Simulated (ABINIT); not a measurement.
# PrSb (Fm-3m) in ABINIT: reference runs

Reference runs on PrSb: the cell as given.

Program: ABINIT 10.8.3 (patched build). These are calculated values, not measurements. Logs are shortened: lines on timing, memory, paths and dates and some standing lists are left out, and cuts for length are marked. The log counts tension as positive stress, the text compression.

## Step 1: The structure

Symmetry: Fm-3m, No. 225, cubic system. Conventional cell: a = 6.361 Å, b = 6.361 Å, c = 6.361 Å, α = 90.00°, β = 90.00°, γ = 90.00°. Pr (site symmetry m-3m) has 6 Sb at 3.18 Å as nearest neighbours. Sb (site symmetry m-3m) has 6 Pr at 3.18 Å as nearest neighbours.

## Step 2: Single point, PBE, collinear spin, ferromagnetic start

Contents of run.abi:

```
# Pseudopotentials
pp_dirpath "./"
pseudos "Pr.GGA_PBE-JTH.xml, Sb.GGA_PBE-JTH.xml"

# Structure
structure "poscar:POSCAR"
natom 2

# Plane-wave basis
ecut 20.0
pawecutdg 40.0

# k points
kptopt 1
ngkpt 7 7 7
nshiftk 1
shiftk 0.0 0.0 0.0

# Exchange and correlation
ixc 11

# Bands and occupations
nband 22
occopt 3
tsmear 0.00183747

# Spin
nsppol 2
spinat
     0.0000000000     0.0000000000     2.0000000000
     0.0000000000     0.0000000000     0.0000000000

# SCF cycle
nstep 100
tolvrs 1.0e-9

# Output
iomode 3
prtwf 0
prtden 0
prteig 0
prtebands 0
enunit 2
```

Contents of POSCAR:

```
PrSb
1.0
    0.0000000000      3.1805000000      3.1805000000
    3.1805000000      0.0000000000      3.1805000000
    3.1805000000      3.1805000000      0.0000000000
Pr Sb
1 1
Direct
    0.0000000000      0.0000000000      0.0000000000  Pr
    0.5000000000      0.5000000000      0.5000000000  Sb
```

Potentials or basis: JTH PAW PBE v2.0.

Launch:

```
abinit run.abi > log 2>&1
```

run.abo:

```text
.Version 10.8.3 of ABINIT
 Symmetries : space group Fm -3 m (#225); Bravais cF (face-center cubic)
================================================================================
 Values of the parameters that define the memory need of the present run
     intxc =       0    ionmov =       0      iscf =      17    lmnmax =      32
     lnmax =       8     mgfft =      36  mpssoang =       4    mqgrid =    3001
     natom =       2  nloc_mem =       2    nspden =       2   nspinor =       1
    nsppol =       2      nsym =      48    n1xccc =       1    ntypat =       2
    occopt =       3   xclevel =       2
       mpw =        1874          nfft =       46656          nkpt =          20
 PAW method is used; the additional fine FFT grid is defined by:
   mgfftf=        50    nfftf =    125000
================================================================================
================================================================================

--------------------------------------------------------------------------------
------------- Echo of variables that govern the present computation ------------
--------------------------------------------------------------------------------
 -outvars: echo values of preprocessed input variables --------
            acell      1.0000000000E+00  1.0000000000E+00  1.0000000000E+00 Bohr
              amu      1.40907650E+02  1.21753000E+02
             ecut      2.00000000E+01 Hartree
           enunit           2
              ixc          11
         kptrlatt        7    0    0      0    7    0      0    0    7
          kptrlen      5.94986765E+01
            natom           2
            nband          22
            ngfft          36      36      36
          ngfftdg          50      50      50
             nkpt          20
           nspden           2
           nsppol           2
            nstep         100
             nsym          48
           ntypat           2
           occopt           3
        pawecutdg      4.00000000E+01 Hartree
         pawxcdev           0
           prtden           0
        prtebands           0
           prteig           0
            prtwf           0
            rprim      0.0000000000E+00  6.0102739434E+00  6.0102739434E+00
                       6.0102739434E+00  0.0000000000E+00  6.0102739434E+00
                       6.0102739434E+00  6.0102739434E+00  0.0000000000E+00
          spgroup         225
           spinat      0.0000000000E+00  0.0000000000E+00  2.0000000000E+00
                       0.0000000000E+00  0.0000000000E+00  0.0000000000E+00
           tolvrs      1.00000000E-09
           tsmear      1.83747000E-03 Hartree
            typat      1  2
           useylm           1
           xangst      0.0000000000E+00  0.0000000000E+00  0.0000000000E+00
                       3.1805000000E+00  3.1805000000E+00  3.1805000000E+00
            xcart      0.0000000000E+00  0.0000000000E+00  0.0000000000E+00
                       6.0102739434E+00  6.0102739434E+00  6.0102739434E+00
             xred      0.0000000000E+00  0.0000000000E+00  0.0000000000E+00
                       5.0000000000E-01  5.0000000000E-01  5.0000000000E-01
            znucl       59.00000   51.00000

================================================================================

 chkinp: Checking input parameters for consistency.

================================================================================
== DATASET  1 ==================================================================

--- !DatasetInfo
iteration_state: {dtset: 1, }
dimensions: {natom: 2, nkpt: 20, mband: 22, nsppol: 2, nspinor: 1, nspden: 2, mpw: 1874, }
cutoff_energies: {ecut:  20.0, pawecutdg:  40.0, }
electrons: {nelect:   2.80000000E+01, charge:   0.00000000E+00, occopt:   3.00000000E+00, tsmear:   1.83747000E-03, }
meta: {optdriver: 0, ionmov: 0, optcell: 0, iscf: 17, paral_kgb: 0, }
...

 Exchange-correlation functional for the present dataset will be:
  GGA: Perdew-Burke-Ernzerhof functional - ixc=11
  J.P.Perdew, K.Burke, M.Ernzerhof, PRL 77, 3865 (1996)

 Real(R)+Recip(G) space primitive vectors, cartesian coordinates (Bohr,Bohr^-1):
 R(1)=  0.0000000  6.0102739  6.0102739  G(1)= -0.0831909  0.0831909  0.0831909
 R(2)=  6.0102739  0.0000000  6.0102739  G(2)=  0.0831909 -0.0831909  0.0831909
 R(3)=  6.0102739  6.0102739  0.0000000  G(3)=  0.0831909  0.0831909 -0.0831909
 Unit cell volume ucvol=  4.3422297E+02 bohr^3
 Angles (23,13,12)=  6.00000000E+01  6.00000000E+01  6.00000000E+01 degrees

 Coarse grid specifications (used for wave-functions):

 getcut: wavevector=  0.0000  0.0000  0.0000  ngfft=  36  36  36
[... 109 lines left out ...]
 Total magnetization (from the atomic spheres):                1.945800
 Total magnetization (exact up - dn):                          1.983679

================================================================================

 ----iterations are completed or convergence reached----

 Mean square residual over all n,k,spin=   20.074E-08; max=  84.564E-06
 reduced coordinates (array xred) for    2 atoms
       0.000000000000      0.000000000000      0.000000000000
       0.500000000000      0.500000000000      0.500000000000
 rms dE/dt=  0.0000E+00; max dE/dt=  0.0000E+00; dE/dt below (all hartree)
    1       0.000000000000      0.000000000000      0.000000000000
    2       0.000000000000      0.000000000000      0.000000000000

 cartesian coordinates (angstrom) at end:
    1      0.00000000000000     0.00000000000000     0.00000000000000
    2      3.18050000000000     3.18050000000000     3.18050000000000

 cartesian forces (hartree/bohr) at end:
    1     -0.00000000000000    -0.00000000000000    -0.00000000000000
    2     -0.00000000000000    -0.00000000000000    -0.00000000000000
 frms,max,avg= 0.0000000E+00 0.0000000E+00   0.000E+00  0.000E+00  0.000E+00 h/b

 cartesian forces (eV/Angstrom) at end:
    1     -0.00000000000000    -0.00000000000000    -0.00000000000000
    2     -0.00000000000000    -0.00000000000000    -0.00000000000000
 frms,max,avg= 0.0000000E+00 0.0000000E+00   0.000E+00  0.000E+00  0.000E+00 e/A
 length scales=  1.000000000000  1.000000000000  1.000000000000 bohr
              =  0.529177210544  0.529177210544  0.529177210544 angstroms
 Fermi (or HOMO) energy (hartree) =   0.18428   Average Vxc (hartree)=  -0.35096
 Magnetization (Bohr magneton)=  1.98368554E+00
 Total spin up =  1.49918428E+01   Total spin down =  1.30081572E+01
 Eigenvalues (hartree) for nkpt=  20  k points, SPIN UP:
 kpt#   1, nband= 22, wtk=  0.00292, kpt=  0.0000  0.0000  0.0000 (reduced coord)
  -1.13934   -0.83818   -0.83818   -0.83715   -0.83715   -0.83715   -0.47432   -0.47432
  -0.47432   -0.15536    0.16167    0.16167    0.16167    0.17028    0.20794    0.20794
   0.20794    0.22847    0.22847    0.22847    0.24706    0.24706
      occupation numbers for kpt#   1
   1.00000    1.00000    1.00000    1.00000    1.00000    1.00000    1.00000    1.00000
   1.00000    1.00000    1.00000    1.00000    1.00000    0.99951    0.00000    0.00000
   0.00000    0.00000    0.00000    0.00000    0.00000    0.00000
 prteigrs : prtvol=0 or 1, do not print more k-points.

 Eigenvalues (hartree) for nkpt=  20  k points, SPIN DOWN:
 kpt#   1, nband= 22, wtk=  0.00292, kpt=  0.0000  0.0000  0.0000 (reduced coord)
  -1.10483   -0.83872   -0.83872   -0.83770   -0.83770   -0.83770   -0.44809   -0.44809
  -0.44809   -0.15655    0.18726    0.18726    0.18726    0.23642    0.23642    0.23642
   0.23766    0.23766    0.23766    0.25284    0.26213    0.26213
      occupation numbers for kpt#   1
   1.00000    1.00000    1.00000    1.00000    1.00000    1.00000    1.00000    1.00000
   1.00000    1.00000    0.16526    0.16526    0.16526    0.00000    0.00000    0.00000
   0.00000    0.00000    0.00000    0.00000    0.00000    0.00000
 prteigrs : prtvol=0 or 1, do not print more k-points.

 Fermi (or HOMO) energy (eV) =   5.01450   Average Vxc (eV)=  -9.55013
 Eigenvalues (   eV  ) for nkpt=  20  k points, SPIN UP:
 kpt#   1, nband= 22, wtk=  0.00292, kpt=  0.0000  0.0000  0.0000 (reduced coord)
 -31.00304  -22.80811  -22.80811  -22.77990  -22.77990  -22.77990  -12.90684  -12.90684
 -12.90684   -4.22746    4.39924    4.39924    4.39924    4.63349    5.65845    5.65845
   5.65845    6.21704    6.21704    6.21704    6.72277    6.72282
 prteigrs : prtvol=0 or 1, do not print more k-points.

 Eigenvalues (   eV  ) for nkpt=  20  k points, SPIN DOWN:
 kpt#   1, nband= 22, wtk=  0.00292, kpt=  0.0000  0.0000  0.0000 (reduced coord)
 -30.06383  -22.82271  -22.82271  -22.79486  -22.79486  -22.79486  -12.19313  -12.19313
 -12.19313   -4.25995    5.09548    5.09548    5.09548    6.43341    6.43341    6.43341
   6.46711    6.46711    6.46711    6.88016    7.13297    7.13297
 prteigrs : prtvol=0 or 1, do not print more k-points.

--- !EnergyTerms
iteration_state     : {dtset: 1, }
comment             : Components of total free energy in Hartree
kinetic             :  1.50772597826966E+01
hartree             :  3.33548331391267E+01
xc                  : -8.98399489762169E+00
Ewald energy        : -9.28173783460926E+01
psp_core            :  5.66915744440447E+00
local_psp           : -9.76385294062101E+01
PAW spherical_terms :  1.48186641940766E+01
internal            : -1.30519988089620E+02
'-kT*entropy'       : -2.81238336787384E-03
total_energy        : -1.30522800472988E+02
total_energy_eV     : -3.55170633757758E+03
...

--- !EnergyTermsDC
iteration_state     : {dtset: 1, }
comment             : '"Double-counting" decomposition of free energy'
band_energy         : -1.25576571231925E+01
Ewald energy        : -9.28173783460926E+01
psp_core            :  5.66915744440447E+00
xc_dc               : -3.16040631441133E+01
PAW spherical_terms :  7.89954386874664E-01
internal            : -1.30519986782119E+02
'-kT*entropy'       : -2.81238336787384E-03
total_energy_dc     : -1.30522799165487E+02
total_energy_dc_eV  : -3.55170630199868E+03
...

--- !EnergyTermsWithPAWCore
iteration_state     : {dtset: 1, }
comment             : 'Components of total free energy, including PAW core contributions'
Total energy        : -1.57192146518357E+04
Total energy DC     : -1.57192146505282E+04
Total energy (eV)   : -4.27741621374586E+05
Total energy DC (eV): -4.27741621339007E+05
...

 Cartesian components of stress tensor (hartree/bohr^3)
  sigma(1 1)= -4.55434645E-05  sigma(3 2)=  0.00000000E+00
  sigma(2 2)= -4.55434645E-05  sigma(3 1)=  0.00000000E+00
  sigma(3 3)= -4.55434645E-05  sigma(2 1)=  0.00000000E+00

-Cartesian components of stress tensor (GPa)         [Pressure=  1.3399E+00 GPa]
- sigma(1 1)= -1.33993499E+00  sigma(3 2)=  0.00000000E+00
- sigma(2 2)= -1.33993499E+00  sigma(3 1)=  0.00000000E+00
- sigma(3 3)= -1.33993499E+00  sigma(2 1)=  0.00000000E+00

== END DATASET(S) ==============================================================
================================================================================

 -outvars: echo values of variables after computation  --------
            acell      1.0000000000E+00  1.0000000000E+00  1.0000000000E+00 Bohr
           etotal     -1.3052279917E+02
            fcart     -0.0000000000E+00 -0.0000000000E+00 -0.0000000000E+00
                      -0.0000000000E+00 -0.0000000000E+00 -0.0000000000E+00
            rprim      0.0000000000E+00  6.0102739434E+00  6.0102739434E+00
                       6.0102739434E+00  0.0000000000E+00  6.0102739434E+00
                       6.0102739434E+00  6.0102739434E+00  0.0000000000E+00
           strten     -4.5543464544E-05 -4.5543464544E-05 -4.5543464544E-05
                       0.0000000000E+00  0.0000000000E+00  0.0000000000E+00
           xangst      0.0000000000E+00  0.0000000000E+00  0.0000000000E+00
                       3.1805000000E+00  3.1805000000E+00  3.1805000000E+00
             xred      0.0000000000E+00  0.0000000000E+00  0.0000000000E+00
                       5.0000000000E-01  5.0000000000E-01  5.0000000000E-01
 Calculation completed.
```

Wall time 4.1 min (1 thread of Arm Neoverse N1, shared host); peak memory 0.21 GiB.

What came out:

```yaml
Free_energy: -3551.7063 eV
Pressure: 1.3 GPa
Band_gap_on_the_k_mesh: none (metal or under the smearing width)
Net_moment: 1.98 μB per cell
Site_moments: Pr +2.01; Sb -0.06 μB
Valence_electrons_inside_the_program's_atomic_spheres: Pr 10.11; Sb 12.60
```

Caveat: the magnetic or orbital state may not be the lowest; spin-orbit coupling is left out, which moves the levels of the heavy elements; without U or exact exchange the f levels are misplaced, which can close gaps and shift moments and volumes. The state reached can hang on the start; a lower one may exist.
